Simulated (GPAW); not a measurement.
MgS: relaxation of cell and atoms with PBEsol

MgS:

```xyz
2
Lattice="0.0000 2.8331 2.8331 2.8331 0.0000 2.8331 2.8331 2.8331 0.0000" Properties=species:S:1:pos:R:3 pbc="T T T"
S     1.4166    1.4166    1.4166
Mg    0.0000    0.0000    0.0000
```

The cell comes from a database or a generator and needn't be the stable form of this composition.

```
Program             : GPAW 26.7.0
Task                : relaxation of cell and atoms
Functional          : PBEsol
Potentials or basis : PAW data sets generated in the run's folder for this functional
Cutoff              : 800 eV
Basis               : pw
k mesh              : 8 × 8 × 8
Occupations         : fermi-dirac, width 0.05 eV
Spin                : no spin polarisation
Maxiter             : 150
Optimizer           : BFGS
Fmax                : 0.02 eV/Å
Max steps           : 60
Convergence         : density=1e-05 forces=0.0001
```

| Item | Value |
| --- | --- |
| Relaxed volume | 22.59 Å³/atom |
| Relaxed cell | a = 3.998 Å, b = 3.998 Å, c = 3.998 Å, α = 60.00°, β = 60.00°, γ = 60.00° |
| Space group after relaxing (to 0.05 Å) | F-43m (No. 216) |
| Energy gained by relaxing | 0.1 meV/atom |
| Ionic steps | 3 |
| Pressure after relaxing | 0.0 GPa |
| Band gap on the k mesh | 3.31 eV, direct |

The path:
| step | energy change (eV) | largest force (eV/Å) | pressure (GPa) | volume (Å³) |
| --- | --- | --- | --- | --- |
| 1 | 0.0000 | 0.0000 | -0.37 | 45.48 |
| 2 | -0.0001 | 0.0000 | -0.31 | 45.43 |
| 3 | -0.0003 | 0.0000 | 0.00 | 45.18 |

Final structure:
```cif
data_structure
_symmetry_space_group_name_H-M 'P 1'
_symmetry_Int_Tables_number 1
_cell_length_a 3.9979
_cell_length_b 3.9979
_cell_length_c 3.9979
_cell_angle_alpha 60.000
_cell_angle_beta 60.000
_cell_angle_gamma 60.000
_cell_volume 45.18
loop_
_atom_site_label
_atom_site_type_symbol
_atom_site_fract_x
_atom_site_fract_y
_atom_site_fract_z
_atom_site_occupancy
S1 S 0.25000 0.25000 0.25000 1
Mg1 Mg 0.00000 0.00000 0.00000 1
```

Levels at points of the mesh, in eV from the valence-band top:
```tsv
k point	band 4	band 5	band 6	band 7	band 8	band 9	band 10	band 11	band 12
(0.00, 0.00, 0.00)	-40.52	-11.29	0.00	0.00	0.00	3.31	7.85	7.85	7.85
(0.50, 0.50, 0.00)	-40.52	-10.36	-2.86	-1.05	-1.05	3.70	5.54	11.07	12.20
(0.50, 0.50, 0.50)	-40.52	-10.59	-3.19	-0.33	-0.33	5.01	7.52	7.52	8.44
```

Wall time 56 s on 1 thread of Arm Neoverse V1, on a shared host, peak memory 0.21 GiB.

Caveat: the real-space grid changes only in steps as the cell moves. A k mesh can miss the band edges.
